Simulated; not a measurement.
Crystal: YN.

```
CELL_PARAMETERS angstrom
0.00000 2.43850 2.43850
2.43850 0.00000 2.43850
2.43850 2.43850 0.00000
ATOMIC_POSITIONS crystal
Y 0.00000 0.00000 0.00000
N 0.50000 0.50000 0.50000
```

Base run:

| Quantity | Value |
| --- | --- |
| Program | unnamed code |
| Functional | PBE |
| Potentials or basis | all-electron PAW datasets made for the crystal |
| Cutoff | 280 eV |
| Density cutoff | 1120 eV |
| k mesh | 6 × 6 × 6 |
| Occupations | fermi-dirac, width 0.05 eV |
| Spin | no spin polarisation |

Its results: band gap on the k mesh 0.17 eV, indirect (least direct gap 0.55 eV).

Task: After a change of settings the same cell gave: band gap on the k mesh 1.73 eV, indirect (least direct gap 2.20 eV). Which change was it?
A. functional from PBE to PBE0; cutoff from 280 eV to 310 eV; density cutoff from 1120 eV to 1240 eV
B. functional from PBE to HSE06; cutoff from 280 eV to 310 eV; density cutoff from 1120 eV to 1240 eV
C. potentials or basis from all-electron PAW datasets made for the crystal to all-electron LAPW, scalar-relativistic; cutoff from 280 eV to 246 eV; density cutoff from 1120 eV to 982 eV; k mesh from 6 × 6 × 6 to 9 × 9 × 9
D. functional from PBE to PBEsol

Result: A.

PBE0 gives the wider gap, since exact exchange removes part of the self-interaction.

Not every run made on this cell is shown here.

Wall time of the runs with 2 atoms in the input: PBEsol single point, 1.6 s on 2 threads; PBE single point (3 runs), 2.8 to 6.3 s each on one thread; HSE06 single point, 1.8 min on one thread; PBE0 single point, 1.9 min on one thread. They ran on various AMD EPYC, Arm Neoverse and Intel Xeon processors. The times give a sense of scale, and aren't a controlled comparison. The hosts were shared, and the program was a development build.
